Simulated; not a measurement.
Fe on an Al site in AlN

Level of theory: DFT PBE, scalar-relativistic, plane waves, PAW. (420 eV cutoff, 2×2×2 k-mesh, shifted by half a step, Gaussian smearing of 0.01 eV, collinear spin)

Host crystal, relaxed:

```cif
data_structure
_symmetry_space_group_name_H-M 'P 1'
_symmetry_Int_Tables_number 1
_cell_length_a 3.1302
_cell_length_b 3.1302
_cell_length_c 5.0180
_cell_angle_alpha 90.000
_cell_angle_beta 90.000
_cell_angle_gamma 120.000
_cell_volume 42.58
loop_
_atom_site_label
_atom_site_type_symbol
_atom_site_fract_x
_atom_site_fract_y
_atom_site_fract_z
_atom_site_occupancy
Al1 Al 0.66667 0.33333 0.49923 1
Al2 Al 0.33333 0.66667 0.99923 1
N1 N 0.66667 0.33333 0.88077 1
N2 N 0.33333 0.66667 0.38077 1
```

Supercell of 36 atoms, rows in host cell vectors: -1 -2 -1; -1 1 -1; 2 1 -1. Atoms relax at the host's cell from a start displaced at random by 0.05 Å near the defect, so other minima may exist. The cell is small, so energies carry finite-size errors of tenths of an eV. The host's Kohn–Sham gap is 4.03 eV. Atoms are taken from and returned to the elements' standard states. Charged cells are corrected for image charges with the computed static dielectric tensor (mean 8.8) and aligned with the host's potential at far atoms (alignment terms reach 0.27 eV). No band-filling term is added, and the Fermi level counts from the host's valence band top.

Defect: Fe on an Al site set at (0.667, 0.333, 0.499) of the host cell. Before relaxation its nearest neighbours are 3 N at 1.90 Å, 1 N at 1.92 Å.

```json
{"charge": "+1", "E_f at the valence band top (eV)": "3.36", "over the neutral state (eV)": "-0.49", "moment (μB)": "4.00", "largest move (Å)": "0.05", "atoms near the site": "1 N at 1.89 Å, 2 N at 1.91 Å, 1 N at 1.93 Å"}
{"charge": "0", "E_f at the valence band top (eV)": "3.86", "over the neutral state (eV)": "0.00", "moment (μB)": "5.00", "largest move (Å)": "0.07", "atoms near the site": "3 N at 1.96 Å, 1 N at 1.97 Å"}
{"charge": "-1", "E_f at the valence band top (eV)": "6.58", "over the neutral state (eV)": "2.72", "moment (μB)": "4.00", "largest move (Å)": "0.16", "atoms near the site": "1 N at 2.02 Å, 2 N at 2.03 Å, 1 N at 2.05 Å"}
```

Among the charges computed the stable one is +1 at the valence band top, changing to 0 at 0.49 eV, changing to -1 at 2.72 eV.

Timing: 7 of the runs behind this took 1.9 s to 3.5 min of wall time each (median 18 s), on 1 to 4 threads of AMD EPYC 7R43 (Zen 3) or Arm Neoverse V2 (where recorded). Of these: PBE single point, 2.7 s on 4 threads; PBE relaxation (3 runs), 97 s to 3.5 min each on 4 threads. Launch command of the longest: `dft run input.yaml --threads 4 --pin off --max-ram 10240MiB --backend cpu --events-out ev --progress --plain --runs-dir out`. Each time covers all that its run computed. Some machines were shared, so the times are rough. The program was a development build.
